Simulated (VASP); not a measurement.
# TlCl: response to an epitaxial strain

TlCl, Pm-3m (no. 221), 2 atoms in the cell. PBE, relaxations at fixed in-plane lattice; PAW potentials Tl_d, Cl (PBE set).

## Input

INCAR.step1:
```
PREC = Accurate
ENCUT = 450
EDIFF = 1E-8
ISMEAR = 0
SIGMA = 0.05
LREAL = False
LASPH = True
NELM = 100
ALGO = Normal
LWAVE = False
LCHARG = False
IBRION = 2
NSW = 60
ISIF = 3
EDIFFG = -0.002
POTIM = 0.5
```

INCAR.step2, as INCAR.step1 but for:
```
- EDIFFG = -0.002
+ EDIFFG = -5E-4
+ LATTICE_CONSTRAINTS = .FALSE. .FALSE. .TRUE.
```

KPOINTS:
```
Automatic mesh
0
Gamma
  8 8 8
  0 0 0
```

POSCAR.step1:
```
TlCl
1.0
    3.8340000000      0.0000000000      0.0000000000
    0.0000000000      3.8340000000      0.0000000000
    0.0000000000      0.0000000000      3.8340000000
Tl Cl
1 1
Direct
    0.0000000000      0.0000000000      0.0000000000
    0.5000000000      0.5000000000      0.5000000000
```

POSCAR.step2:
```
TlCl
1.0
    3.8969402522      0.0000000000      0.0000000000
    0.0000000000      3.8969402522      0.0000000000
    0.0000000000      0.0000000000      3.8969402522
Tl Cl
1 1
Direct
    0.0000000000      0.0000000000      0.0000000000
    0.5000000000      0.5000000000      0.5000000000
```

POSCAR.step4:
```
TlCl
1.0
    3.8579708497      0.0000000000      0.0000000000
    0.0000000000      3.8579708497      0.0000000000
    0.0000000000      0.0000000000      3.8969402522
Tl Cl
1 1
Direct
    0.0000000000      0.0000000000      0.0000000000
    0.5000000000      0.5000000000      0.5000000000
```

POSCAR.step6:
```
TlCl
1.0
    3.8774555509      0.0000000000      0.0000000000
    0.0000000000      3.8774555509      0.0000000000
    0.0000000000      0.0000000000      3.8969402522
Tl Cl
1 1
Direct
    0.0000000000      0.0000000000      0.0000000000
    0.5000000000      0.5000000000      0.5000000000
```

POSCAR.step8:
```
TlCl
1.0
    3.9164249535      0.0000000000      0.0000000000
    0.0000000000      3.9164249535      0.0000000000
    0.0000000000      0.0000000000      3.8969402522
Tl Cl
1 1
Direct
    0.0000000000      0.0000000000      0.0000000000
    0.5000000000      0.5000000000      0.5000000000
```

POSCAR.step10:
```
TlCl
1.0
    3.9359096547      0.0000000000      0.0000000000
    0.0000000000      3.9359096547      0.0000000000
    0.0000000000      0.0000000000      3.8969402522
Tl Cl
1 1
Direct
    0.0000000000      0.0000000000      0.0000000000
    0.5000000000      0.5000000000      0.5000000000
```

Commands (each step's output is kept before the next begins):
```
cat potpaw_PBE.64/Tl_d/POTCAR potpaw_PBE.64/Cl/POTCAR > POTCAR
cp INCAR.step1 INCAR
cp POSCAR.step1 POSCAR
mpirun -np 1 vasp_std > vasp.out
# POSCAR: the relaxed cell with a and b scaled by 1
cp INCAR.step2 INCAR
cp POSCAR.step2 POSCAR
mpirun -np 1 vasp_std > vasp.out
cp CONTCAR POSCAR
mpirun -np 1 vasp_std > vasp.out
# POSCAR: the relaxed cell with a and b scaled by 0.99
cp POSCAR.step4 POSCAR
mpirun -np 1 vasp_std > vasp.out
cp CONTCAR POSCAR
mpirun -np 1 vasp_std > vasp.out
# POSCAR: the relaxed cell with a and b scaled by 0.995
cp POSCAR.step6 POSCAR
mpirun -np 1 vasp_std > vasp.out
cp CONTCAR POSCAR
mpirun -np 1 vasp_std > vasp.out
# POSCAR: the relaxed cell with a and b scaled by 1.005
cp POSCAR.step8 POSCAR
mpirun -np 1 vasp_std > vasp.out
cp CONTCAR POSCAR
mpirun -np 1 vasp_std > vasp.out
# POSCAR: the relaxed cell with a and b scaled by 1.01
cp POSCAR.step10 POSCAR
mpirun -np 1 vasp_std > vasp.out
cp CONTCAR POSCAR
mpirun -np 1 vasp_std > vasp.out
```

## Result

- d ln c / d ln a, c relaxed at each in-plane lattice: -0.67
- Biaxial modulus (GPa): 45

Cells held at set in-plane strains, c relaxed:

| In-plane strain (%) | c (Å) | In-plane stress (GPa, compression positive) | Energy (meV/atom) | Gap on the mesh (eV) |
|---|---|---|---|---|
| -1.0 | 3.9236 | 0.45 | 1.0 | 2.11 |
| -0.5 | 3.9099 | 0.22 | 0.3 | 2.16 |
| 0.0 | 3.8964 | -0.00 | 0.0 | 2.20 |
| 0.5 | 3.8838 | -0.22 | 0.1 | 2.17 |
| 1.0 | 3.8716 | -0.44 | 0.7 | 2.15 |

VASP 6.6.1 took 352 s on 1 core (Intel Xeon 6975P-C (Granite Rapids)), a shared host.
